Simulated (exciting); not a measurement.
# LuP (Fm-3m) in exciting: reference runs

Reference runs on LuP: the cell as given.

Everything below comes from runs of exciting sodium. Logs are shortened: lines on timing, memory, paths and dates and some standing lists are left out, and cuts for length are marked.

### Step 1. The structure

The structure is cubic, space group Fm-3m (No. 225). The conventional cell has a = 5.524 Å, b = 5.524 Å, c = 5.524 Å, α = 90.00°, β = 90.00°, γ = 90.00°. Lu (site symmetry m-3m) has 6 P at 2.76 Å as nearest neighbours. P (site symmetry m-3m) is surrounded by 6 Lu at 2.76 Å.

The cell comes from a database or a generator and needn't be the stable form of this composition.

### Step 2. Single point, PBEsol

input.xml reads:

```xml
<input>
  <title>LuP</title>
  <structure speciespath="./" tshift="false">
    <crystal scale="1">
      <basevect>0.000000000000 5.219154238874 5.219154238874</basevect>
      <basevect>5.219154238874 0.000000000000 5.219154238874</basevect>
      <basevect>5.219154238874 5.219154238874 0.000000000000</basevect>
    </crystal>
    <species speciesfile="Lu.xml" rmt="2.3">
      <atom coord="0.000000000000 0.000000000000 0.000000000000"/>
    </species>
    <species speciesfile="P.xml" rmt="2">
      <atom coord="0.500000000000 0.500000000000 0.500000000000"/>
    </species>
  </structure>
  <groundstate do="fromscratch" ngridk="8 8 8" rgkmax="7.8" gmaxvr="14" lmaxapw="10" lmaxmat="10" lmaxvr="8" xctype="GGA_PBE_SOL" stype="Fermi Dirac" swidth="0.00183747" nempty="10" ValenceRelativity="iora*" epsengy="1e-05" epspot="1e-05" maxscl="60" tforce="true" outputlevel="normal"/>
</input>
```

Potentials or basis: all-electron LAPW+lo, shipped species files, valence relativity iora*.

Started as:

```sh
$ OMP_NUM_THREADS=1 exciting_smp
```

INFO.OUT:

```text
================================================================================
EXCITING SODIUM started
[... 10 lines left out ...]

 Lattice vectors (cartesian) :
      0.0000000000      5.2191542389      5.2191542389
      5.2191542389      0.0000000000      5.2191542389
      5.2191542389      5.2191542389      0.0000000000

 Reciprocal lattice vectors (cartesian) :
     -0.6019352006      0.6019352006      0.6019352006
      0.6019352006     -0.6019352006      0.6019352006
      0.6019352006      0.6019352006     -0.6019352006

 Unit cell volume                           :     284.3350445776
 Brillouin zone volume                      :       0.8723870595

 Species :    1 (Lu)
     parameters loaded from                 :    Lu.xml
     name                                   :    lutetium
     nuclear charge                         :     -71.00000000
     electronic charge                      :      71.00000000
     atomic mass                            :  318945.32950000
     muffin-tin radius                      :       2.30000000
     # of radial points in muffin-tin       :     450

     atomic positions (lattice) :
       1 :   0.00000000  0.00000000  0.00000000

 Species :    2 (P)
     parameters loaded from                 :    P.xml
     name                                   :    phosphorus
     nuclear charge                         :     -15.00000000
     electronic charge                      :      15.00000000
     atomic mass                            :   56461.71408000
     muffin-tin radius                      :       2.00000000
     # of radial points in muffin-tin       :     300

     atomic positions (lattice) :
       1 :   0.50000000  0.50000000  0.50000000

 Total number of atoms per unit cell        :       2

 Spin treatment                             :    spin-unpolarised

 Number of Bravais lattice symmetries       :      48
 Number of crystal symmetries               :      48

 k-point grid                               :       8    8    8
 Total number of k-points                   :      29
 k-point set is reduced with crystal symmetries

 R^MT_min * |G+k|_max (rgkmax)              :       7.80000000
 Species with R^MT_min                      :       2 (P)
 Maximum |G+k| for APW functions            :       3.90000000
 Maximum |G| for potential and density      :      14.00000000

 G-vector grid sizes                        :      36    36    36
 Total number of G-vectors                  :   13323

 Maximum angular momentum used for
     APW functions                          :      10
     computing H and O matrix elements      :      10
     potential and density                  :       8
     inner part of muffin-tin               :       2

 Total nuclear charge                       :     -86.00000000
 Total electronic charge                    :      86.00000000
 Total core charge                          :      56.00000000
 Total valence charge                       :      30.00000000

 Number of empty states                     :      10
 Total number of valence states             :      26

 Maximum Hamiltonian size                   :     319
 Maximum number of plane-waves              :     295
 Total number of local-orbitals             :      24

 Exchange-correlation type                  :      22
     PBEsol, Phys. Rev. Lett. 100, 136406 (2008)
     Generalised gradient approximation (GGA)

[... 20 lines left out ...]
+ SCF iteration number :    1                                                  +
++++++++++++++++++++++++++++++++++++++++++++++++++++++++++++++++++++++++++++++++
 Total energy                               :    -14902.53099419
 _______________________________________________________________
 Fermi energy                               :         0.27061658
 Kinetic energy                             :     16601.75037436
 Coulomb energy                             :    -31184.05219455
 Exchange energy                            :      -314.78792458
 Correlation energy                         :        -5.44124942

 DOS at Fermi energy (states/Ha/cell)       :         2.19212035

 Electron charges :
     core                                   :        56.00000000
     core leakage                           :         0.00104392
     valence                                :        30.00000000
     interstitial                           :         4.84984676
     charge in muffin-tin spheres :
                  atom     1    Lu          :        68.06766744
                  atom     2     P          :        13.08248580
     total charge in muffin-tins            :        81.15015324
     total charge                           :        86.00000000

++++++++++++++++++++++++++++++++++++++++++++++++++++++++++++++++++++++++++++++++
+ SCF iteration number :    2                                                  +
++++++++++++++++++++++++++++++++++++++++++++++++++++++++++++++++++++++++++++++++
 Total energy                               :    -14918.77988818
 _______________________________________________________________
 Fermi energy                               :         0.27467943
 Kinetic energy                             :     16591.79640243
 Coulomb energy                             :    -31190.06466271
 Exchange energy                            :      -315.06393731
 Correlation energy                         :        -5.44769060

 DOS at Fermi energy (states/Ha/cell)       :         8.76496763

 Electron charges :
     core                                   :        56.00000000
     core leakage                           :         0.00106377
     valence                                :        30.00000000
     interstitial                           :         4.88635513
     charge in muffin-tin spheres :
                  atom     1    Lu          :        68.20803342
                  atom     2     P          :        12.90561145
     total charge in muffin-tins            :        81.11364487
     total charge                           :        86.00000000

 RMS change in effective potential (target) :  0.616355E-01  ( 0.100000E-04)
 Absolute change in total energy   (target) :   16.2489      ( 0.100000E-04)
 Charge distance                   (target) :  0.521704E-02  ( 0.100000E-04)
 Abs. change in max-nonIBS-force   (target) :   0.00000      ( 0.500000E-04)

++++++++++++++++++++++++++++++++++++++++++++++++++++++++++++++++++++++++++++++++
+ SCF iteration number :    3                                                  +
++++++++++++++++++++++++++++++++++++++++++++++++++++++++++++++++++++++++++++++++
 Total energy                               :    -14918.54287593
 _______________________________________________________________
 Fermi energy                               :         0.27925061
 Kinetic energy                             :     16591.20206231
 Coulomb energy                             :    -31189.26857017
 Exchange energy                            :      -315.02776087
 Correlation energy                         :        -5.44860720

 DOS at Fermi energy (states/Ha/cell)       :         7.69116718

 Electron charges :
     core                                   :        56.00000000
     core leakage                           :         0.00106699
     valence                                :        30.00000000
     interstitial                           :         4.91182536
     charge in muffin-tin spheres :
                  atom     1    Lu          :        68.24657281
                  atom     2     P          :        12.84160183
     total charge in muffin-tins            :        81.08817464
     total charge                           :        86.00000000
[... 280 lines left out ...]
 Electron charges :
     core                                   :        56.00000000
     core leakage                           :         0.00105165
     valence                                :        30.00000000
     interstitial                           :         4.91925607
     charge in muffin-tin spheres :
                  atom     1    Lu          :        68.27186151
                  atom     2     P          :        12.80888242
     total charge in muffin-tins            :        81.08074393
     total charge                           :        86.00000000

 RMS change in effective potential (target) :  0.345476E-08  ( 0.100000E-04)
 Absolute change in total energy   (target) :  0.578575E-06  ( 0.100000E-04)
 Charge distance                   (target) :  0.853211E-09  ( 0.100000E-04)
 Abs. change in max-nonIBS-force   (target) :   0.00000      ( 0.500000E-04)

++++++++++++++++++++++++++++++++++++++++++++++++++++++++++++++++++++++++++++++++
+ SCF iteration number :   14                                                  +
++++++++++++++++++++++++++++++++++++++++++++++++++++++++++++++++++++++++++++++++
 Total energy                               :    -14918.33082129
 _______________________________________________________________
 Fermi energy                               :         0.28315925
 Kinetic energy                             :     16590.79976305
 Coulomb energy                             :    -31188.67371478
 Exchange energy                            :      -315.00778118
 Correlation energy                         :        -5.44908838

 DOS at Fermi energy (states/Ha/cell)       :         7.57519559

 Electron charges :
     core                                   :        56.00000000
     core leakage                           :         0.00105165
     valence                                :        30.00000000
     interstitial                           :         4.91925607
     charge in muffin-tin spheres :
                  atom     1    Lu          :        68.27186151
                  atom     2     P          :        12.80888243
     total charge in muffin-tins            :        81.08074393
     total charge                           :        86.00000000

 RMS change in effective potential (target) :  0.461576E-09  ( 0.100000E-04)
 Absolute change in total energy   (target) :  0.804221E-06  ( 0.100000E-04)
 Charge distance                   (target) :  0.413584E-09  ( 0.100000E-04)
 Abs. change in max-nonIBS-force   (target) :   0.00000      ( 0.500000E-04)

++++++++++++++++++++++++++++++++++++++++++++++++++++++++++++++++++++++++++++++++
| Convergency criteria checked for the last 2 iterations                       +
| Convergence targets achieved. Performing final SCF iteration                 +
++++++++++++++++++++++++++++++++++++++++++++++++++++++++++++++++++++++++++++++++
 Total energy                               :    -14918.33082166
 _______________________________________________________________
 Fermi energy                               :         0.28315925
 Kinetic energy                             :     16590.79976286
 Coulomb energy                             :    -31188.67371495
 Exchange energy                            :      -315.00778119
 Correlation energy                         :        -5.44908838

 DOS at Fermi energy (states/Ha/cell)       :         7.57519561

 Electron charges :
     core                                   :        56.00000000
     core leakage                           :         0.00105165
     valence                                :        30.00000000
     interstitial                           :         4.91925607
     charge in muffin-tin spheres :
                  atom     1    Lu          :        68.27186151
                  atom     2     P          :        12.80888243
     total charge in muffin-tins            :        81.08074393
     total charge                           :        86.00000000

++++++++++++++++++++++++++++++++++++++++++++++++++++++++++++++++++++++++++++++++
+ Self-consistent loop stopped                                                 +
++++++++++++++++++++++++++++++++++++++++++++++++++++++++++++++++++++++++++++++++
 STATE.OUT is written

--------------------------------------------------------------------------------
- Writing atomic positions and forces                                          -
--------------------------------------------------------------------------------

 Atomic positions (lattice) :
 atom     1  Lu  :     0.00000000    0.00000000    0.00000000
 atom     2   P  :     0.50000000    0.50000000    0.50000000

 Total atomic forces including IBS (cartesian) :
 atom     1  Lu  :     0.00000000    0.00000000    0.00000000
 atom     2   P  :    -0.00000000   -0.00000000    0.00000000

 Atomic force components including IBS (cartesian) :
 atom     1  Lu  :     0.00000000    0.00000000   -0.00000000   HF force
                 :    -0.00000000    0.00000000    0.00000000   core correction
                 :     0.00000000   -0.00000000   -0.00000000   IBS correction
 atom     2   P  :    -0.00000000   -0.00000000    0.00000000   HF force
                 :     0.00000000   -0.00000000   -0.00000000   core correction
                 :    -0.00000000    0.00000000    0.00000000   IBS correction

********************************************************************************
[... 7 lines left out ...]
| EXCITING SODIUM stopped                                                      =
================================================================================
```

Wall time 64 s (1 thread of Arm Neoverse V2, shared host); peak memory 0.14 GiB.

Results:

| Quantity | Value |
| --- | --- |
| Free energy | -405948.4643 eV |
| Band gap on the k mesh | none (metal or under the smearing width) |
| All electrons inside the program's atomic spheres | Lu 68.27; P 12.81 (radii Lu 2.3, P 2.0 bohr) |

Caveat: the log's total energy holds no entropy term; the free energy is that total less TS from the occupations.
